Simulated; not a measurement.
# AlCu under changes of volume

One of the cells (13.466 Å³/atom); the others are scaled copies at fixed shape and fractional positions:

```
CELL_PARAMETERS angstrom
2.99751 0.00000 0.00000
0.00000 2.99751 0.00000
0.00000 0.00000 2.99751
ATOMIC_POSITIONS crystal
Cu 0.50000 0.50000 0.50000
Al 0.00000 0.00000 0.00000
```

The cell comes from a database or a generator and needn't be the stable form of this composition.

| Property | Result |
| --- | --- |
| Program | unnamed code |
| Functional | r2SCAN |
| Potentials or basis | all-electron LAPW, scalar-relativistic |
| Cutoff | 233 eV (chosen from the basis error) |
| Basis error allowed | 0.001 eV/atom |
| k mesh | 9 × 9 × 9 |
| Occupations | fermi-dirac, width 0.05 eV |
| Spin | no spin polarisation |

```tsv
volume (Å³/atom)	energy over the lowest point (meV/atom)	pressure (GPa)
12.658	2.56	3.1
12.928	0.00	0.1
13.197	2.16	-2.5
13.466	8.50	-4.8
13.736	?	?
14.005	31.70	-8.7
14.274	47.75	-10.3
```

Task: What does the run at 13.736 Å³/atom give?

Result: Energy over the lowest point 18.47 meV/atom; pressure -6.9 GPa.

Worked out: A Birch-Murnaghan fit of order 3 (a polynomial in V^(-2/3)) to the other rows has its minimum at 12.93 Å³/atom with B0 = V·E''(V) = 134 GPa and B' = 5.1. It gives 18.50 meV/atom at 13.736 Å³/atom, against the run's 18.47, and -dE/dV = -6.9 GPa, against -6.9.

Energies are extrapolated to zero smearing.

Run times: 7 timed runs behind this (r2SCAN single point; inputs of 2 atoms) took 8 to 14 s of wall time each (median 11 s), on one thread of Intel Xeon at 2.7 GHz. Launch command: `dft run input.yaml --threads 1 --pin off --max-ram 3072MiB --backend cpu --events-out ev --progress --plain --runs-dir out`. The hosts were shared, so the times are rough. The program was a development build.
